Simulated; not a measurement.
# Sc3InC, space group Pm-3m: a charge-density difference against the sublattices

Computed with the DFT code, driven from Python.

At the Python prompt:
```pycon
>>> import warnings
>>> import dft as az
>>> import numpy as np
>>> VECTORS = np.array([
...     [4.55062037, 0.0, 0.0],
...     [0.0, 4.55062037, 0.0],
...     [0.0, 0.0, 4.55062037],
... ])
>>> SITES = [
...     ("Sc", (0.5, 0.0, 0.5)),
...     ("Sc", (0.0, 0.5, 0.5)),
...     ("Sc", (0.5, 0.5, 0.0)),
...     ("In", (0.0, 0.0, 0.0)),
...     ("C", (0.5, 0.5, 0.5)),
... ]
>>> def on_lattice(cell):
...     crystal = az.Crystal(lattice=az.Lattice.of(cell))
...     for symbol, position in SITES:
...         crystal = crystal.atom(symbol, position)
...     return crystal
...
>>> warnings.simplefilter("ignore", az.DeckWarning)
>>> # one cutoff and one grid for all runs, so that the fields can be subtracted
>>> def solve(crystal):
...     return (
...         crystal.calculation()
...         .mixing("broyden")
...         .scf(tolerance=1e-05, extra_bands=8)
...         .occupations("methfessel_paxton", width=0.01)  # fractional filling near the Fermi level
...         .functional("pbesol")
...         .basis(460, grid_basis="typed")  # plane waves up to this kinetic energy
...         .kpoints(5, 5, 5)  # sampling of the Brillouin zone
...         .density()
...         .run(threads=1)
...     )
...
>>> whole = solve(on_lattice(VECTORS))

>>> difference = whole.density().channels[0].density_e_per_ang3.copy()
>>> binding = whole.report["free_energy_ev"]
>>> for element in ["Sc", "In", "C"]:
...     part = az.Crystal(lattice=az.Lattice.of(VECTORS))
...     for symbol, position in SITES:
...         if symbol == element:
...             part = part.atom(symbol, position)
...     alone = solve(part)
...     difference -= alone.density().channels[0].density_e_per_ang3
...     binding -= alone.report["free_energy_ev"]
...     print(f"{element} sublattice: {alone.report['n_electrons']:g} electrons, {alone.report['n_iterations']} iterations")
...
Sc sublattice: 33 electrons, 6 iterations
In sublattice: 13 electrons, 6 iterations
C sublattice: 4 electrons, 6 iterations
>>> voxel = abs(np.linalg.det(VECTORS)) / difference.size
>>> print(f"energy of the crystal less its unpolarised sublattices: {binding / len(SITES):.4f} eV/atom")
energy of the crystal less its unpolarised sublattices: -3.4147 eV/atom
>>> print(f"net charge of the difference {difference.sum() * voxel:.5f} e, charge moved {0.5 * np.abs(difference).sum() * voxel:.3f} e")
net charge of the difference 0.00000 e, charge moved 1.010 e
>>> print(f"extremes {difference.min():.4f} and {difference.max():.4f} e/A^3")
extremes -0.0737 and 0.1882 e/A^3
>>> for (symbol, position) in SITES:
...     index = tuple(int(round(p * n)) % n for p, n in zip(position, difference.shape))
...     print(f"  change of the pseudo-density at the grid point nearest {symbol}: {difference[index]:+.4f} e/A^3")
...
  change of the pseudo-density at the grid point nearest Sc: -0.0670 e/A^3
  change of the pseudo-density at the grid point nearest Sc: -0.0670 e/A^3
  change of the pseudo-density at the grid point nearest Sc: -0.0670 e/A^3
  change of the pseudo-density at the grid point nearest In: +0.0832 e/A^3
  change of the pseudo-density at the grid point nearest C: +0.1882 e/A^3
```

What to keep in mind:
- The settings weren't tested for convergence.
- No spin polarisation was allowed.
- The mesh is modest for a metal, so energies can be off by several to tens of meV an atom and pressures by half a GPa or more; differences at equal mesh fare better.
- Densities and potentials on the grid are those of the valence electrons, and inside the cores they hang on the potentials used.
- This cell is a computed structure, which may not be the phase found in nature.
- Charge moved counts every rearrangement, bonding and polarisation too, and is no transfer between atoms; the bare sublattices are artificial references. Values near the nuclei depend on the potentials.
- Timing: 3.6 s on 1 thread of AMD EPYC 7R13 Processor (Zen 3), on a shared host, peak memory 0.44 GiB.

(Lines on the test bed's own set-up are left out of the output.)
